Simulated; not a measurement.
# RbAu: further runs on the relaxed cell

The task here is to estimate one member of a computed series from the others.

Method: DFT r2SCAN, scalar-relativistic, plane waves, PAW.

1 further run of the same task is left out (set aside as unsound or not needed).

**The structure to begin with**

Symmetry: Pm-3m, No. 221, cubic system. The conventional cell has a = 4.098 Å, b = 4.098 Å, c = 4.098 Å, α = 90.00°, β = 90.00°, γ = 90.00°. Rb (site symmetry m-3m) is surrounded by 8 Au at 3.55 Å. Au (site symmetry m-3m) is surrounded by 8 Rb at 3.55 Å.

Coordinates:

```cif
data_structure
_symmetry_space_group_name_H-M 'P 1'
_symmetry_Int_Tables_number 1
_cell_length_a 4.0980
_cell_length_b 4.0980
_cell_length_c 4.0980
_cell_angle_alpha 90.000
_cell_angle_beta 90.000
_cell_angle_gamma 90.000
_cell_volume 68.82
loop_
_atom_site_label
_atom_site_type_symbol
_atom_site_fract_x
_atom_site_fract_y
_atom_site_fract_z
_atom_site_occupancy
Rb1 Rb 0.50000 0.50000 0.50000 1
Au1 Au 0.00000 0.00000 0.00000 1
```

It is the result of an earlier relaxation at this level (volume 34.41 Å³/atom; gap on the mesh: 0.53 eV).

Set-up of the first run:

File input.yaml:

```yaml
crystal:
  lattice:
    - [4.098, 0.0, 0.0]
    - [0.0, 4.098, 0.0]
    - [0.0, 0.0, 4.098]
  atoms:
    - { symbol: Rb, position: [0.5, 0.5, 0.5] }
    - { symbol: Au, position: [0.0, 0.0, 0.0] }
basis:
  ecutwfc: 500
kpoints:
  mp_grid: { grid: [10, 10, 10] }
  band_path:
    path:
      - [[0.0, 0.0, 0.0], [0.0, 0.5, 0.0], [0.5, 0.5, 0.0], [0.0, 0.0, 0.0], [0.5, 0.5, 0.5], [0.0, 0.5, 0.0]]
      - [[0.5, 0.5, 0.5], [0.5, 0.5, 0.0]]
    npoints: 14
hamiltonian:
  xc: r2scan
scf:
  occupations: { method: gaussian, width: 0.02 }
  n_extra_bands: 6
output:
  forces: true
  stress: true
  eigenvalues: true
  populations: true
  dos: { projected: true, de: 0.02, nscf_kmesh: { grid: [15, 15, 15] } }
  bader: true
  write_density: true
  write_potential: true
  elf: true
  volumetric_format: npy
```

Started as:

```console
dft run input.yaml --threads 1 --pin off --max-ram 2560MiB --backend cpu --events-out ev --progress --plain --runs-dir out
```

Steps of the session up to this table: Electronic structure at the relaxed geometry; Band edges anywhere in the zone; Eigenvalues a small step from each edge; Back to the database's cell; Dielectric function, independent particles; The cell scaled to 0.97 of its volume; Point at V/V0 = 1.03; The cell scaled to 0.94 of its volume; Volume × 1.06; Volume × 0.91; Point at V/V0 = 1.10; Volume × 0.88.

One table of the session follows, with a row left open; its other results are not shown here.

It belongs to the step «Energy against volume». 

```
volume (Å³/atom)  energy above the lowest point (meV/atom)  pressure (GPa)  gap on the mesh (eV)
          30.281                                      31.6            2.79                  0.18
          31.313                                      16.5            1.89                  0.28
          32.345                                       6.8            1.14                  0.37
          33.378                                       1.6            0.51                  0.45
          34.410                                       0.0           -0.01                  0.53
          35.442                                       1.5           -0.45                  0.61
          36.475                                         ?               ?                     ?
          37.851                                      14.4           -1.21                  0.77
```

Estimate the missing values for volume (Å³/atom) = 36.475.

Worked estimate for «energy above the lowest point (meV/atom)». A straight line through the neighbours (35.442, 1.5) and (37.851, 14.4) gives 1.5 + (14.4 − 1.5) × (36.475 − 35.442) / (37.851 − 35.442) = 7.0; a parabola fitted to 3 rows on both sides gives 5.4.

**Answer.** energy above the lowest point (meV/atom): 5.6; pressure (GPa): -0.81; gap on the mesh (eV): 0.68. In «energy above the lowest point (meV/atom)» the line misses by +1.4 and the parabola by -0.2.

Caveats from the session: Absorption along x passes 10⁴ cm⁻¹ at 2.0 eV, beside a least direct gap of 1.92 eV on the SCF mesh; the indirect gap of 0.53 eV gives no absorption without phonons.

Run times: 11 of the runs behind this (inputs of 2 atoms) took 6.9 to 91 s of wall time each (median 8 s), on one thread of Arm Neoverse V1 or Arm Neoverse V2. Of these: r2SCAN single point (8 runs), 6.9 to 26 s each; r2SCAN cell relaxation, 19 s. The times give a sense of scale, and aren't a controlled comparison. The hosts were shared, so the times are rough. The program was a development build.
